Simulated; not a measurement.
Cell and atoms are relaxed with the symmetry kept. Start:

```cif
data_structure
_symmetry_space_group_name_H-M 'P-3m1'
_symmetry_Int_Tables_number 164
_cell_length_a 4.2957
_cell_length_b 4.2957
_cell_length_c 6.7653
_cell_angle_alpha 90.000
_cell_angle_beta 90.000
_cell_angle_gamma 120.000
_cell_volume 108.11
loop_
_atom_site_label
_atom_site_type_symbol
_atom_site_symmetry_multiplicity
_atom_site_Wyckoff_symbol
_atom_site_fract_x
_atom_site_fract_y
_atom_site_fract_z
_atom_site_occupancy
Mg1 Mg 1 a 0.00000 0.00000 0.00000 1
Mg2 Mg 2 d 0.33333 0.66667 0.64139 1
As1 As 2 d 0.33333 0.66667 0.23073 1
```

Computed with DFT LDA, scalar-relativistic, plane waves, PAW.

Cutoff 420 eV; k points 9×9×4 on the computed 5-atom cell (Γ-centred); Gaussian smearing, width 0.02 eV; no spin polarisation.

Q: What does it relax to?

A: The volume falls by 1.30 Å³/atom to 20.32 Å³/atom, and the energy falls by 14.3 meV/atom. Final structure:
Space group P-3m1 (No. 164). a = 4.212 Å, b = 4.212 Å, c = 6.615 Å, α = 90.00°, β = 90.00°, γ = 120.00°
```
atom site symmetry x y z
  Mg    1a      -3m.  0.0000  0.0000  0.0000
  Mg    2d       3m.  0.3333  0.6667  0.6414
  As    2d       3m.  0.3333  0.6667  0.2292
```

Cost: 1 run of about 0.69 core-minutes, on Arm Neoverse V1 (shared hosts).